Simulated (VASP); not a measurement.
# CsH (Pm-3m) in VASP: notebook

The runs below take CsH through single point, with PBE.

Program: VASP 6.6.1. These are calculated values, not measurements. Logs are shortened: lines on timing, memory, paths and dates and some standing lists are left out, and cuts for length are marked.

## Step 1: The structure

The structure is cubic, space group Pm-3m (No. 221). The conventional cell has a = 3.818 Å, b = 3.818 Å, c = 3.818 Å, α = 90.00°, β = 90.00°, γ = 90.00°. Cs (site symmetry m-3m) has 8 H at 3.31 Å as nearest neighbours. H (site symmetry m-3m) has 8 Cs at 3.31 Å as nearest neighbours.

The cell comes from a database or a generator and needn't be the stable form of this composition.

## Step 2: Single point, PBE

INCAR reads:

```
ADDGRID = F ; ALGO = Normal
EDIFF = 1E-6 ; ENCUT = 700
GGA = PE ; ISIF = 2
ISMEAR = 0 ; LASPH = T
LCHARG = F ; LREAL = F
LWAVE = F ; NBANDS = 12
NELM = 100 ; PREC = Accurate
SIGMA = 0.05
```

KPOINTS reads:

```
k-points
0
Gamma
  3 3 3
```

POSCAR reads:

```
CsH
1.0
    3.8184085400      0.0000000000      0.0000000000
    0.0000000000      3.8184085400      0.0000000000
    0.0000000000      0.0000000000      3.8184085400
Cs H
1 1
Direct
    0.0000000000      0.0000000000      0.0000000000
    0.5000000000      0.5000000000      0.5000000000
```

Potentials or basis: VASP PAW PBE potentials, release 64 (Cs_sv, H).

Run with:

```console
> cat potpaw_PBE.64/Cs_sv/POTCAR potpaw_PBE.64/H/POTCAR > POTCAR
> mpirun -np 1 vasp_std > vasp.out
```

OUTCAR:

```text
EDIFF = 1E-6
   ENCUT = 700
   GGA = PE
   ISIF = 2
   ISMEAR = 0
   LASPH = T
   LREAL = F
   NELM = 100
   PREC = Accurate

 Found      4 irreducible k-points:

 Following reciprocal coordinates:
            Coordinates               Weight
  0.000000  0.000000  0.000000      1.000000
  0.333333  0.000000  0.000000      6.000000
  0.333333  0.333333  0.000000     12.000000
  0.333333  0.333333  0.333333      8.000000
   k-points           NKPTS =      4   k-points in BZ     NKDIM =      4   number of bands    NBANDS=     12
   number of dos      NEDOS =    301   number of ions     NIONS =      2
   total plane-waves  NPLWV =  46656
   dimension x,y,z NGX =    36 NGY =   36 NGZ =   36
   dimension x,y,z NGXF=    72 NGYF=   72 NGZF=   72
   ions per type =               1   1
   NGX,Y,Z   is equivalent  to a cutoff of  15.67, 15.67, 15.67 a.u.
   NGXF,Y,Z  is equivalent  to a cutoff of  31.35, 31.35, 31.35 a.u.
 SYSTEM =  unknown system
   PREC   = accura    normal or accurate (medium, high low for compatibility)
   ISTART =      0    job   : 0-new  1-cont  2-samecut
   ICHARG =      2    charge: 1-file 2-atom 10-const
   ISPIN  =      1    spin polarized calculation?
   LNONCOLLINEAR =      F non collinear calculations
   LSORBIT =      F    spin-orbit coupling
   LASPH  =      T    aspherical Exc in radial PAW
   ENCUT  =  700.0 eV  51.45 Ry    7.17 a.u.   8.24  8.24  8.24*2*pi/ulx,y,z
   NELM   =    100;   NELMIN=  2; NELMDL= -5     # of ELM steps
   EDIFF  = 0.1E-05   stopping-criterion for ELM
   LREAL  =      F    real-space projection
   EDIFFG = 0.1E-04   stopping-criterion for IOM
   NSW    =      0    number of steps for IOM
   IBRION =     -1    ionic relax: 0-MD 1-quasi-New 2-CG
   NFREE  =      0    steps in history (QN), initial steepest desc. (CG)
   ISIF   =      2    stress and relaxation
   ISYM   =      2    0-nonsym 1-usesym 2-fastsym
   POTIM  = 0.5000    time-step for ionic-motion
   TEBEG  =    0.0;   TEEND  =   0.0 temperature during run
   PSTRESS=    0.0 pullay stress
   NELECT =      10.0000    total number of electrons
   NUPDOWN=      -1.0000    fix difference up-down
   EMIN   =  10.00;   EMAX   =-10.00  energy-range for DOS
   EFERMI =   0.00;   METHOD = LEGACY
   ISMEAR =     0;   SIGMA  =   0.05  broadening in eV -4-tet -1-fermi 0-gaus
   EFERMI_NEDOS =   21; number of points for ismear=-14 and -15
   IALGO  =     38    algorithm
   IMIX   =      4    mixing-type and parameters
     AMIX     =   0.40;   BMIX     =  1.00
     AMIX_MAG =   1.60;   BMIX_MAG =  1.00
  volume/ion in A,a.u.               =      27.84       187.85
  Fermi-wavevector in a.u.,A,eV,Ry     =   0.923689  1.745519 11.608509  0.853201
  Thomas-Fermi vector in A             =   2.049353
   LORBIT       =      0    0 simple, 1 ext, 2 COOP (PROOUT), +10 PAW based schemes
   GGA     = PE    functional components
   LHFCALC =     F    Hartree Fock is set to
   AEXX    =    0.0000 exact exchange contribution
   IVDW    =     0    specifies the selected vdW correction
   LEPSILON=     F    determine dielectric tensor
   LRPA    =     F    only Hartree local field effects (RPA)
 non-spin polarized calculation
 Gauss-broadening in eV      SIGMA  =   0.05
  energy-cutoff  :      700.00
  volume of cell :       55.67
 maximum number of plane-waves:      2353
 NGX is ok and might be reduce to    36
   NGX = 17   NGY = 17   NGZ = 17

 number of electron      10.0000000 magnetization

 number of electron       9.9999998 magnetization

 Free energy of the ion-electron system (eV)
  ---------------------------------------------------
  ext. energy  EPLUGINS =         0.00000000
  ---------------------------------------------------
  free energy    TOTEN  =        -4.44622089 eV

  energy without entropy =       -4.44622089  energy(sigma->0) =       -4.44622089

 E-fermi :   0.3466     XC(G=0):  -7.9429

 val. band max:        0.0616904285   @ k =   0.3333   0.3333   0.3333
 cond. band min:       4.0305633924   @ k =   0.3333   0.0000   0.0000
 fundamental gap:      3.9688729640
 Fermi energy:         0.3466177139

 k-point     1 :       0.0000    0.0000    0.0000
  band No.  band energies     occupation
      1     -21.1235      2.00000
      2      -7.2030      2.00000
      3      -7.2030      2.00000
      4      -7.2030      2.00000
      5      -1.2851      2.00000
      6       4.0550      0.00000
      7       4.0550      0.00000
      8       7.8370      0.00000
      9      10.0958      0.00000
     10      10.0958      0.00000
     11      10.0958      0.00000
     12      11.1108      0.00000

 k-point     2 :       0.3333    0.0000    0.0000
  band No.  band energies     occupation
      1     -21.0081      2.00000
      2      -8.3858      2.00000
      3      -7.0885      2.00000
      4      -7.0885      2.00000
      5      -0.0838      2.00000
      6       4.0306      0.00000
      7       4.6013      0.00000
      8       7.2719      0.00000
      9       7.2719      0.00000
     10       8.7482      0.00000
     11      10.4096      0.00000
     12      11.1519      0.00000

 k-point     3 :       0.3333    0.3333    0.0000
  band No.  band energies     occupation
      1     -20.8969      2.00000
      2      -8.2121      2.00000
      3      -8.1378      2.00000
      4      -6.9817      2.00000
      5      -0.1786      2.00000
      6       4.4158      0.00000
      7       6.6086      0.00000
      8       6.9194      0.00000
      9       7.6947      0.00000
     10       8.1372      0.00000
     11       8.3813      0.00000
     12      10.5573      0.00000

 k-point     4 :       0.3333    0.3333    0.3333
  band No.  band energies     occupation
      1     -20.7890      2.00000
      2      -8.0512      2.00000
      3      -7.9807      2.00000
      4      -7.9807      2.00000
      5       0.0617      2.00000
      6       4.4399      0.00000
      7       4.4399      0.00000
      8       6.1884      0.00000
      9       8.5651      0.00000
     10       8.5651      0.00000
     11       8.7450      0.00000
     12      14.4746      0.00000

------------------------ aborting loop because EDIFF is reached ----------------------------------------

  FORCE on cell =-STRESS in cart. coord.  units (eV):
  Direction    XX          YY          ZZ          XY          YZ          ZX
  --------------------------------------------------------------------------------------
  -------------------------------------------------------------------------------------
  Total        0.1807711      0.1807711      0.1807711     -0.0000000     -0.0000000      0.0000000
  in kB        5.2022637      5.2022637      5.2022637     -0.0000000     -0.0000000      0.0000000
  external PRESSURE =       5.2022637 kB  Pullay stress =       0.0000000 kB

 VOLUME and BASIS-vectors are now :
 -----------------------------------------------------------------------------
  energy-cutoff  :      700.00
  volume of cell :       55.67
      direct lattice vectors                 reciprocal lattice vectors
     3.818408540  0.000000000  0.000000000     0.261889211  0.000000000  0.000000000
     0.000000000  3.818408540  0.000000000     0.000000000  0.261889211  0.000000000
     0.000000000  0.000000000  3.818408540     0.000000000  0.000000000  0.261889211

 POSITION                                       TOTAL-FORCE (eV/Angst)
 -----------------------------------------------------------------------------------
      0.00000      0.00000      0.00000         0.000000      0.000000      0.000000
      1.90920      1.90920      1.90920         0.000000      0.000000      0.000000
 -----------------------------------------------------------------------------------
    total drift:                                0.000000      0.000000      0.000000

  FREE ENERGIE OF THE ION-ELECTRON SYSTEM (eV)
  ---------------------------------------------------
  free  energy   TOTEN  =        -4.4462208916 eV

  energy  without entropy=       -4.4462208916  energy(sigma->0) =       -4.44622089
```

It took 5.5 s on 1 thread of Intel Xeon Platinum 8488C (Sapphire Rapids), shared host; peak memory 0.19 GiB.

These settings aren't checked as converged: the numbers below hold their error.

Results:

```
Free energy            : -4.4462 eV
Pressure               : 0.5 GPa
Band gap on the k mesh : 3.97 eV, indirect (least direct gap 4.11 eV)
```

Caveat: the k mesh is coarse (spacing up to 0.55 Å⁻¹), so the values aren't converged; spin-orbit coupling is left out, which moves the levels of the heavy elements; an odd mesh through Γ misses points on the zone boundary, where band edges often lie.

## Step 3: Single point, PBE

INCAR: that of step 2 with these lines changed.

```diff
@@ -1,3 +1,3 @@
 ADDGRID = F ; ALGO = Normal
-EDIFF = 1E-6 ; ENCUT = 700
+EDIFF = 1E-6 ; ENCUT = 450
 GGA = PE ; ISIF = 2
```

KPOINTS reads:

```
k-points
0
Gamma
  4 4 4
```

POSCAR is that of step 2.

Potentials or basis: VASP PAW PBE potentials, release 64 (Cs_sv, H).

Run with:

```console
> cat potpaw_PBE.64/Cs_sv/POTCAR potpaw_PBE.64/H/POTCAR > POTCAR
> mpirun -np 1 vasp_std > vasp.out
```

OUTCAR:

```text
EDIFF = 1E-6
   ENCUT = 450
   GGA = PE
   ISIF = 2
   ISMEAR = 0
   LASPH = T
   LREAL = F
   NELM = 100
   PREC = Accurate

 Found     10 irreducible k-points:

 Following reciprocal coordinates:
            Coordinates               Weight
  0.000000  0.000000  0.000000      1.000000
  0.250000  0.000000  0.000000      6.000000
  0.500000  0.000000  0.000000      3.000000
  0.250000  0.250000  0.000000     12.000000
  0.500000  0.250000  0.000000     12.000000
  0.500000  0.500000  0.000000      3.000000
   k-points           NKPTS =     10   k-points in BZ     NKDIM =     10   number of bands    NBANDS=     12
   number of dos      NEDOS =    301   number of ions     NIONS =      2
   total plane-waves  NPLWV =  21952
   dimension x,y,z NGX =    28 NGY =   28 NGZ =   28
   dimension x,y,z NGXF=    56 NGYF=   56 NGZF=   56
   ions per type =               1   1
   NGX,Y,Z   is equivalent  to a cutoff of  12.19, 12.19, 12.19 a.u.
   NGXF,Y,Z  is equivalent  to a cutoff of  24.38, 24.38, 24.38 a.u.
 SYSTEM =  unknown system
   PREC   = accura    normal or accurate (medium, high low for compatibility)
   ISTART =      0    job   : 0-new  1-cont  2-samecut
   ICHARG =      2    charge: 1-file 2-atom 10-const
[... 70 lines left out ...]
      6       4.0521      0.00000
      7       4.0521      0.00000
      8       7.8508      0.00000
      9      10.0911      0.00000
     10      10.0911      0.00000
     11      10.0911      0.00000
     12      11.1153      0.00000
[... 61 lines left out ...]
 k-point     6 :       0.5000    0.5000    0.0000
  band No.  band energies     occupation
      1     -20.8292      2.00000
      2      -8.4052      2.00000
      3      -8.4052      2.00000
      4      -6.9177      2.00000
      5      -0.5399      2.00000
      6       5.1232      0.00000
      7       7.0006      0.00000
      8       7.5404      0.00000
      9       7.5404      0.00000
     10       7.7066      0.00000
     11       7.7066      0.00000
     12      12.2797      0.00000

 [... further k-points ...]

------------------------ aborting loop because EDIFF is reached ----------------------------------------

  FORCE on cell =-STRESS in cart. coord.  units (eV):
  Direction    XX          YY          ZZ          XY          YZ          ZX
  --------------------------------------------------------------------------------------
  -------------------------------------------------------------------------------------
  Total        0.1303131      0.1303131      0.1303131      0.0000000      0.0000000     -0.0000000
  in kB        3.7501753      3.7501753      3.7501753      0.0000000      0.0000000     -0.0000000
  external PRESSURE =       3.7501753 kB  Pullay stress =       0.0000000 kB

 VOLUME and BASIS-vectors are now :
 -----------------------------------------------------------------------------
  energy-cutoff  :      450.00
  volume of cell :       55.67
      direct lattice vectors                 reciprocal lattice vectors
     3.818408540  0.000000000  0.000000000     0.261889211  0.000000000  0.000000000
     0.000000000  3.818408540  0.000000000     0.000000000  0.261889211  0.000000000
     0.000000000  0.000000000  3.818408540     0.000000000  0.000000000  0.261889211

 POSITION                                       TOTAL-FORCE (eV/Angst)
 -----------------------------------------------------------------------------------
      0.00000      0.00000      0.00000         0.000000      0.000000      0.000000
      1.90920      1.90920      1.90920         0.000000      0.000000      0.000000
 -----------------------------------------------------------------------------------
    total drift:                               -0.000000      0.000000      0.000000

  FREE ENERGIE OF THE ION-ELECTRON SYSTEM (eV)
  ---------------------------------------------------
  free  energy   TOTEN  =        -4.4427290104 eV

  energy  without entropy=       -4.4427290104  energy(sigma->0) =       -4.44272901
```

OSZICAR:

```text
N       E                     dE             d eps       ncg     rms          rms(c)
DAV:   1     0.412720398839E+02    0.41272E+02   -0.39185E+03   240   0.633E+02
DAV:   2    -0.231372442593E+01   -0.43586E+02   -0.42057E+02   292   0.112E+02
DAV:   3    -0.518580039228E+01   -0.28721E+01   -0.28680E+01   296   0.309E+01
DAV:   4    -0.520199756798E+01   -0.16197E-01   -0.16196E-01   260   0.275E+00
DAV:   5    -0.520205107520E+01   -0.53507E-04   -0.53507E-04   316   0.165E-01    0.351E+00
DAV:   6    -0.456843644716E+01    0.63361E+00   -0.66687E-01   260   0.282E+00    0.144E+00
DAV:   7    -0.443228801690E+01    0.13615E+00   -0.64900E-01   268   0.265E+00    0.582E-01
DAV:   8    -0.444899926278E+01   -0.16711E-01   -0.62755E-02   256   0.928E-01    0.345E-01
DAV:   9    -0.444261876675E+01    0.63805E-02   -0.15830E-02   260   0.416E-01    0.435E-02
DAV:  10    -0.444271840116E+01   -0.99634E-04   -0.12201E-03   280   0.143E-01    0.195E-02
DAV:  11    -0.444272564336E+01   -0.72422E-05   -0.94156E-06   284   0.184E-02    0.902E-03
DAV:  12    -0.444272845307E+01   -0.28097E-05   -0.65623E-06   296   0.107E-02    0.588E-03
DAV:  13    -0.444272901035E+01   -0.55728E-06   -0.17130E-06   268   0.504E-03
   1 F= -.44427290E+01 E0= -.44427290E+01  d E =-.608054E-12
```

It took 4.6 s on 1 thread of Intel Xeon Platinum 8488C (Sapphire Rapids), shared host; peak memory 0.14 GiB.

These settings aren't checked as converged: the numbers below hold their error.

Results:

| Property | Result |
| --- | --- |
| Free energy | -4.4427 eV |
| Pressure | 0.4 GPa |
| Band gap on the k mesh | 2.63 eV, indirect (least direct gap 2.72 eV) |

Caveat: spin-orbit coupling is left out, which moves the levels of the heavy elements.

## Step 4: The reference run

An earlier run on the cell as given: functional PBE; potentials or basis VASP PAW PBE potentials, release 64 (Cs_sv, H); cutoff 520 eV; k mesh 7 × 7 × 7; occupations fermi-dirac, width 0.05 eV; no spin polarisation.

- Pressure: 0.4 GPa
- Band gap on the k mesh: 3.05 eV, indirect (least direct gap 3.17 eV)
